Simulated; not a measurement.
**Stress against strain in ZrC**

```
CELL_PARAMETERS angstrom
0.00000 2.35021 2.35021
2.35021 0.00000 2.35021
2.35021 2.35021 0.00000
ATOMIC_POSITIONS crystal
Zr 0.50000 0.50000 0.50000
C 0.00000 0.00000 0.00000
```

Atoms are numbered in the order listed.

The structure is an experimental refinement, used without relaxation.

Theory: DFT, PBE, all-electron LAPW, scalar-relativistic.

Settings: a Γ-centred 15×15×15 k mesh, Fermi–Dirac smearing of 0.05 eV, basis error target 0.25 meV/atom, no spin polarisation.

The strain is applied along the Cartesian axes of the cell as listed (the other components stay zero). Fractional coordinates are held (clamped ions).

σ is the change of stress from the unstrained cell, whose pressure is 1.23 GPa (positive in compression); in σ tension is positive, so slopes are stress–strain coefficients at that pressure. In a metal the k mesh adds noise.

Only quantities that a quadratic follows smoothly over the whole series are listed; rougher ones are left out.

```csv
εzz,σzz (GPa),σxx (GPa)
-0.0300,-16.56,-3.39
-0.0100,-4.94,-1.09
0.0000,0.00,0.00
0.0100,4.43,1.04
0.0200,8.39,2.04
0.0300,11.93,2.98
```

**Question.** Fit the series and read off the stiffness at zero strain.

**Answer.** Least-squares fits y = p0 + p1 x + p2 x² to the rows give σzz (GPa): p1 = 474, p2 = -2600; σxx (GPa): p1 = 106, p2 = -230. So C11 = 474 GPa and C12 = 106 GPa, which gives B = (C11 + 2 C12)/3 = 229 GPa.

**Question.** One run, at εzz = -0.0200, is withheld. Predict its row.

**Answer.** The fits give -10.51, -2.22; the run gave -10.45, -2.22.

Timing: 7 timed runs behind this (inputs of 2 atoms) took 24 to 30 s of wall time each (median 30 s), on one thread of Intel Xeon 6975P-C (Granite Rapids) or Intel Xeon Platinum 8488C (Sapphire Rapids). Launch command: `dft run input.yaml --threads 1 --pin off --max-ram 3072MiB --backend cpu --events-out ev --progress --plain --runs-dir out`. The hosts were shared, so the times are rough. The program was a development build.
